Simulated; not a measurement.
A run of the program:

input.yaml

```yaml
crystal:
  lattice:
    - [3.3992882054, 0.0, 0.0]
    - [-1.6996441027, 2.9438699407, 0.0]
    - [0.0, 0.0, 5.551613]
  atoms:
    - { symbol: In, position: [0.0, 0.0, 0.998402] }
    - { symbol: Ga, position: [0.6666666667, 0.3333333333, 0.495356] }
    - { symbol: "N", position: [0.0, 0.0, 0.602224] }
    - { symbol: "N", position: [0.6666666667, 0.3333333333, 0.145617] }
hamiltonian:
  xc: pbesol
  pseudopotentials: { kind: paw }
kpoints:
  mp_grid: { grid: [9, 9, 5] }
scf:
  occupations: { method: fermi_dirac, width: 0.05 }
output:
  forces: true
  stress: true
  eigenvalues: true
```

Potentials or basis: built-in PAW.

Command:

```console
$ dft run input.yaml --threads 2 --pin off --max-ram 5632MiB --backend cpu --events-out ev --progress --plain --runs-dir out
```

Hardware: 2 threads of Intel(R) Xeon(R) Platinum 8259CL CPU @ 2.50GHz (Skylake/Cascade Lake), on a shared host.

Question: Estimate the wall time of this run.

Answer: Wall time 3.1 s on 2 threads of Intel(R) Xeon(R) Platinum 8259CL CPU @ 2.50GHz (Skylake/Cascade Lake), on a shared host, peak memory 0.42 GiB. Counts: scf iterations 7, plane waves 1099, k points 50, bands 22.
